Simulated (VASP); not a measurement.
# GaSb in VASP: relaxation of the atoms with PBEsol

Aim: the relaxation of the atoms of GaSb with PBEsol.

Program: VASP 6.6.1. These are calculated values, not measurements. Logs are shortened: lines on timing, memory, paths and dates and some standing lists are left out, and cuts for length are marked.

### Step 1. The structure

The cell holds a slab with vacuum, 4 atoms: a = 6.118 Å, b = 4.326 Å, c = 18.163 Å, α = 90.00°, β = 90.00°, γ = 90.00°.

### Step 2. Relaxation of the atoms, PBEsol

INCAR

```
PREC = Accurate
ENCUT = 520
EDIFF = 1E-6
ISMEAR = 1
SIGMA = 0.1
LREAL = False
LASPH = True
NELM = 80
ALGO = Fast
ISIF = 2
LWAVE = False
LCHARG = False
LDIPOL = True
IDIPOL = 3
DIPOL = 0.5 0.5 0.500
GGA = PS
IBRION = 2
NSW = 100
EDIFFG = -0.015
KPAR = 8
```

KPOINTS

```
regular mesh
0
Gamma
  6 8 1
```

POSCAR

```
GaSb
1.0
    6.1180000000      0.0000000000      0.0000000000
    0.0000000000      4.3260792870      0.0000000000
    0.0000000000      0.0000000000     18.1630396440
Ga Sb
2 2
Direct
    0.5000000000      0.5000000000      0.4404549105
    1.0000000000      1.0000000000      0.5595450895
    0.7500000000      1.0000000000      0.4404549105
    0.2500000000      0.5000000000      0.5595450895
```

Potentials or basis: VASP PAW PBE potentials, release 64 (Ga_d, Sb).

The run is started by

```bash
> cat potpaw_PBE.64/Ga_d/POTCAR potpaw_PBE.64/Sb/POTCAR > POTCAR
> mpirun -np 8 vasp_std > vasp.out
```

OUTCAR:

```text
PREC = Accurate
   ENCUT = 520
   EDIFF = 1E-6
   ISMEAR = 1
   LREAL = False
   LASPH = True
   NELM = 80
   ISIF = 2
   GGA = PS
   IBRION = 2
   NSW = 100
   EDIFFG = -0.015

 ion  position               nearest neighbor table
   1  0.500  0.500  0.440-   4 2.65   3 2.65   3 2.65
   2  0.000  0.000  0.560-   3 2.65   4 2.65   4 2.65
   3  0.750  0.000  0.440-   2 2.65   1 2.65   1 2.65
   4  0.250  0.500  0.560-   1 2.65   2 2.65   2 2.65

  LATTYP: Found a simple orthorhombic cell.
 ALAT       =     4.3260792870
 B/A-ratio  =     1.4142135625
 C/A-ratio  =     4.1984990193

  Lattice vectors:

 A1 = (   0.0000000000,  -4.3260792870,   0.0000000000)
 A2 = (   6.1180000000,   0.0000000000,   0.0000000000)
 A3 = (   0.0000000000,   0.0000000000,  18.1630396440)

Analysis of symmetry for initial positions (statically):
=====================================================================
 Subroutine PRICEL returns:
 Original cell was already a primitive cell.

 Routine SETGRP: Setting up the symmetry group for a
 simple orthorhombic supercell.

 Subroutine GETGRP returns: Found  4 space group operations
 (whereof  2 operations were pure point group operations)
 out of a pool of  8 trial point group operations.

The static configuration has the point symmetry C_1h.
 The point group associated with its full space group is C_2v.

Analysis of symmetry for dynamics (positions and initial velocities):
=====================================================================
 Subroutine PRICEL returns:
 Original cell was already a primitive cell.

 Routine SETGRP: Setting up the symmetry group for a
 simple orthorhombic supercell.

 Subroutine GETGRP returns: Found  4 space group operations
 (whereof  2 operations were pure point group operations)
 out of a pool of  8 trial point group operations.

The dynamic configuration has the point symmetry C_1h.
 The point group associated with its full space group is C_2v.

 Subroutine INISYM returns: Found  4 space group operations
 (whereof  2 operations are pure point group operations),
 and found     1 'primitive' translations

----------------------------------------------------------------------------------------

                                     Primitive cell

  volume of cell :     480.7203

  direct lattice vectors                    reciprocal lattice vectors
     6.118000000  0.000000000  0.000000000     0.163452109  0.000000000  0.000000000
     0.000000000  4.326079287  0.000000000     0.000000000  0.231156189  0.000000000
     0.000000000  0.000000000 18.163039644     0.000000000  0.000000000  0.055056864

  length of vectors
     6.118000000  4.326079287 18.163039644     0.163452109  0.231156189  0.055056864

  position of ions in fractional coordinates (direct lattice)
     0.500000000  0.500000000  0.440454911
     0.000000000  0.000000000  0.559545089
     0.750000000  0.000000000  0.440454911
     0.250000000  0.500000000  0.559545089

  ion indices of the primitive-cell ions
   primitive index   ion index
                 1           1
                 2           2
                 3           3
                 4           4

----------------------------------------------------------------------------------------

 KPOINTS: regular mesh

Automatic generation of k-mesh.
 Grid dimensions read from file:
 generate k-points for:    6    8    1

 Generating k-lattice:

  Cartesian coordinates                     Fractional coordinates (reciprocal lattice)
     0.027242018  0.000000000  0.000000000     0.166666667  0.000000000  0.000000000
     0.000000000  0.028894524  0.000000000     0.000000000  0.125000000  0.000000000
     0.000000000  0.000000000  0.055056864     0.000000000  0.000000000  1.000000000

  Length of vectors
     0.027242018  0.028894524  0.055056864

  Shift w.r.t. Gamma in fractional coordinates (k-lattice)
     0.000000000  0.000000000  0.000000000

 Subroutine IBZKPT returns following result:
 ===========================================

 Found     20 irreducible k-points:

 Following reciprocal coordinates:
            Coordinates               Weight
  0.000000  0.000000  0.000000      1.000000
  0.166667  0.000000  0.000000      2.000000
  0.333333  0.000000  0.000000      2.000000
  0.500000  0.000000  0.000000      1.000000
  0.000000  0.125000  0.000000      2.000000
  0.166667  0.125000  0.000000      4.000000
[... 12 lines left out ...]
  0.333333  0.500000  0.000000      2.000000
  0.500000  0.500000  0.000000      1.000000
   k-points           NKPTS =     20   k-points in BZ     NKDIM =     20   number of bands    NBANDS=     22
   number of dos      NEDOS =    301   number of ions     NIONS =      4
   total plane-waves  NPLWV = 215040
   dimension x,y,z NGX =    48 NGY =   32 NGZ =  140
   dimension x,y,z NGXF=    96 NGYF=   64 NGZF=  280
   ions per type =               2   2
   NGX,Y,Z   is equivalent  to a cutoff of  13.04, 12.30, 12.81 a.u.
   NGXF,Y,Z  is equivalent  to a cutoff of  26.09, 24.59, 25.63 a.u.
 SYSTEM =  unknown system
   PREC   = accura    normal or accurate (medium, high low for compatibility)
   ISTART =      0    job   : 0-new  1-cont  2-samecut
   ICHARG =      2    charge: 1-file 2-atom 10-const
   ISPIN  =      1    spin polarized calculation?
   LNONCOLLINEAR =      F non collinear calculations
   LSORBIT =      F    spin-orbit coupling
   LASPH  =      T    aspherical Exc in radial PAW
   ENCUT  =  520.0 eV  38.22 Ry    6.18 a.u.  11.38  8.04 33.77*2*pi/ulx,y,z
   NELM   =     80;   NELMIN=  2; NELMDL= -5     # of ELM steps
   EDIFF  = 0.1E-05   stopping-criterion for ELM
   LREAL  =      F    real-space projection
   EDIFFG = -.1E-01   stopping-criterion for IOM
   NSW    =    100    number of steps for IOM
   IBRION =      2    ionic relax: 0-MD 1-quasi-New 2-CG
   NFREE  =      1    steps in history (QN), initial steepest desc. (CG)
   ISIF   =      2    stress and relaxation
   ISYM   =      2    0-nonsym 1-usesym 2-fastsym
   POTIM  = 0.5000    time-step for ionic-motion
   TEBEG  =    0.0;   TEEND  =   0.0 temperature during run
   PSTRESS=    0.0 pullay stress
   NELECT =      36.0000    total number of electrons
   NUPDOWN=      -1.0000    fix difference up-down
   EMIN   =  10.00;   EMAX   =-10.00  energy-range for DOS
   EFERMI =   0.00;   METHOD = LEGACY
   ISMEAR =     1;   SIGMA  =   0.10  broadening in eV -4-tet -1-fermi 0-gaus
   EFERMI_NEDOS =   21; number of points for ismear=-14 and -15
   IALGO  =     68    algorithm
   IMIX   =      4    mixing-type and parameters
     AMIX     =   0.40;   BMIX     =  1.00
     AMIX_MAG =   1.60;   BMIX_MAG =  1.00
  volume/ion in A,a.u.               =     120.18       811.02
  Fermi-wavevector in a.u.,A,eV,Ry     =   0.690046  1.303998  6.478601  0.476164
  Thomas-Fermi vector in A             =   1.771304
   LORBIT       =      0    0 simple, 1 ext, 2 COOP (PROOUT), +10 PAW based schemes
   GGA     = PS    functional components
   LHFCALC =     F    Hartree Fock is set to
   AEXX    =    0.0000 exact exchange contribution
   IVDW    =     0    specifies the selected vdW correction
   LEPSILON=     F    determine dielectric tensor
   LRPA    =     F    only Hartree local field effects (RPA)
 conjugate gradient relaxation of ions
 non-spin polarized calculation
 RMM-DIIS sequential band-by-band and
 Methfessel and Paxton  Order N= 1 SIGMA  =   0.10
  energy-cutoff  :      520.00
  volume of cell :      480.72
 maximum number of plane-waves:     13020
 NGX is ok and might be reduce to    48
   NGX = 23   NGY = 17   NGZ = 67

--------------------------------------- Ionic step        1  -------------------------------------------

 number of electron      36.0000034 magnetization

 Free energy of the ion-electron system (eV)
  ---------------------------------------------------
  ext. energy  EPLUGINS =         0.00000000
  ---------------------------------------------------
  free energy    TOTEN  =       -13.88322722 eV

  energy without entropy =      -13.88421445  energy(sigma->0) =      -13.88355630

------------------------ aborting loop because EDIFF is reached ----------------------------------------

  FORCE on cell =-STRESS in cart. coord.  units (eV):
  Direction    XX          YY          ZZ          XY          YZ          ZX
  --------------------------------------------------------------------------------------
  -------------------------------------------------------------------------------------
  Total       -1.3624069     -0.6871252     -0.9199929      0.0000000      0.0000000      0.0000000
  in kB       -4.5407224     -2.2900974     -3.0662149      0.0000000      0.0000000      0.0000000
  external PRESSURE =      -3.2990116 kB  Pullay stress =       0.0000000 kB
[... 95 lines left out ...]
  FREE ENERGIE OF THE ION-ELECTRON SYSTEM (eV)
  ---------------------------------------------------
  free  energy   TOTEN  =       -14.1052798389 eV

  energy  without entropy=      -14.1064893595  energy(sigma->0) =      -14.10568301

 dipolmoment           0.000000      0.000000     -0.000000 electrons x Angstroem

[... ionic steps 4 to 14 ...]

--------------------------------------- Ionic step       15  -------------------------------------------

 number of electron      36.0000020 magnetization

------------------------ aborting loop because EDIFF is reached ----------------------------------------

  FORCE on cell =-STRESS in cart. coord.  units (eV):
  Direction    XX          YY          ZZ          XY          YZ          ZX
  --------------------------------------------------------------------------------------
  -------------------------------------------------------------------------------------
  Total       -0.4286428     -2.0145625     -0.0247300      0.0000000      0.0000000      0.0000000
  in kB       -1.4286098     -6.7142707     -0.0824218      0.0000000      0.0000000      0.0000000
  external PRESSURE =      -2.7417674 kB  Pullay stress =       0.0000000 kB
[... 61 lines left out ...]
  energy  without entropy=      -14.7470774523  energy(sigma->0) =      -14.74694679

--------------------------------------- Ionic step       17  -------------------------------------------

 number of electron      36.0000023 magnetization

 dipolmoment           0.000000      0.000000      0.000000 electrons x Angstroem

 Free energy of the ion-electron system (eV)
  ---------------------------------------------------
  ext. energy  EPLUGINS =         0.00000000
  ---------------------------------------------------
  free energy    TOTEN  =       -14.74711515 eV

  energy without entropy =      -14.74731021  energy(sigma->0) =      -14.74718017

 E-fermi :  -2.5403     XC(G=0):  -2.9494

 val. band max:       -2.6195987402   @ k =   0.0000   0.0000   0.0000
 cond. band min:      -1.6730604169   @ k =   0.3333   0.0000   0.0000
 fundamental gap:      0.9465383233
 Fermi energy:        -2.5402695553

 k-point     1 :       0.0000    0.0000    0.0000
  band No.  band energies     occupation
      1     -17.4263      2.00000
      2     -17.3902      2.00000
      3     -17.3486      2.00000
      4     -17.3356      2.00000
      5     -17.3344      2.00000
      6     -17.3194      2.00000
[... 489 lines left out ...]
     21      -0.0043      0.00000
     22      -0.0043      0.00000

------------------------ aborting loop because EDIFF is reached ----------------------------------------

 vacuum level on the upper side and lower side of the slab       (xc-potential included)        -0.014        -0.014

  FORCE on cell =-STRESS in cart. coord.  units (eV):
  Direction    XX          YY          ZZ          XY          YZ          ZX
  --------------------------------------------------------------------------------------
  -------------------------------------------------------------------------------------
  Total       -0.4158656     -1.9560442     -0.0085450      0.0000000      0.0000000      0.0000000
  in kB       -1.3860251     -6.5192371     -0.0284794      0.0000000      0.0000000      0.0000000
  external PRESSURE =      -2.6445805 kB  Pullay stress =       0.0000000 kB

 VOLUME and BASIS-vectors are now :
 -----------------------------------------------------------------------------
  energy-cutoff  :      520.00
  volume of cell :      480.72
      direct lattice vectors                 reciprocal lattice vectors
     6.118000000  0.000000000  0.000000000     0.163452109  0.000000000  0.000000000
     0.000000000  4.326079287  0.000000000     0.000000000  0.231156189  0.000000000
     0.000000000  0.000000000 18.163039644     0.000000000  0.000000000  0.055056864
[... 10 lines left out ...]
  FREE ENERGIE OF THE ION-ELECTRON SYSTEM (eV)
  ---------------------------------------------------
  free  energy   TOTEN  =       -14.7471151464 eV

  energy  without entropy=      -14.7473102067  energy(sigma->0) =      -14.74718017

 reached required accuracy - stopping structural energy minimisation

 vacuum level on the upper side and lower side of the slab         2.197         2.197
```

It took 21 min on 8 MPI ranks of AMD EPYC 7R43 (Zen 3), shared host; peak memory 0.68 GiB.

Results:

- Free energy: -14.7471 eV
- Energy gained by relaxing: 216.0 meV/atom
- Ionic steps: 17
- Largest force after relaxing: 0.004 eV/Å
- Band gap on the k mesh: 0.95 eV, indirect (least direct gap 1.24 eV)

Forces on the atoms (eV/Å):
```
Ga   0.003  0.000  0.003
Ga   0.003  0.000 -0.003
Sb  -0.003  0.000 -0.002
Sb  -0.003  0.000  0.002
```

Step by step:
| step | energy change (eV) | largest force (eV/Å) | pressure (GPa) |
| --- | --- | --- | --- |
| 1 | 0.0000 | 0.7174 | -0.33 |
| 2 | -0.0585 | 0.6849 | -0.27 |
| 3 | -0.2221 | 0.6162 | -0.12 |
| 4 | -0.5073 | 0.4918 | 0.05 |
| 5 | -0.8400 | 0.3665 | -0.21 |
| 6 | -0.7822 | 0.7084 | -0.41 |
| 7 | -0.8601 | 0.0723 | -0.30 |
| 8 | -0.8601 | 0.0758 | -0.30 |
| 9 | -0.8621 | 0.0461 | -0.29 |
| 10 | -0.8628 | 0.0425 | -0.30 |
| 11 | -0.8632 | 0.0586 | -0.30 |
| 12 | -0.8632 | 0.0516 | -0.31 |
| 13 | -0.8632 | 0.0548 | -0.32 |
| 14 | -0.8636 | 0.0453 | -0.25 |
| 15 | -0.8638 | 0.0200 | -0.27 |
| 16 | -0.8637 | 0.0434 | -0.24 |
| 17 | -0.8639 | 0.0039 | -0.26 |

Final structure:
```yaml
crystal:
  lattice:
    - [6.11800, 0.00000, 0.00000]
    - [0.00000, 4.32608, 0.00000]
    - [0.00000, 0.00000, 18.16304]
  atoms:
    - { symbol: Ga, position: [0.53907, 0.50000, 0.48415] }
    - { symbol: Ga, position: [0.03907, 0.00000, 0.51585] }
    - { symbol: Sb, position: [0.71093, 0.00000, 0.42433] }
    - { symbol: Sb, position: [0.21093, 0.50000, 0.57567] }
```

Caveat: the PAW data sets were made with another functional, which shifts forces and pressure a little; spin-orbit coupling is left out, which moves the levels of the heavy elements. Expect the measured gap to be larger: semilocal functionals such as PBEsol lack the derivative discontinuity.
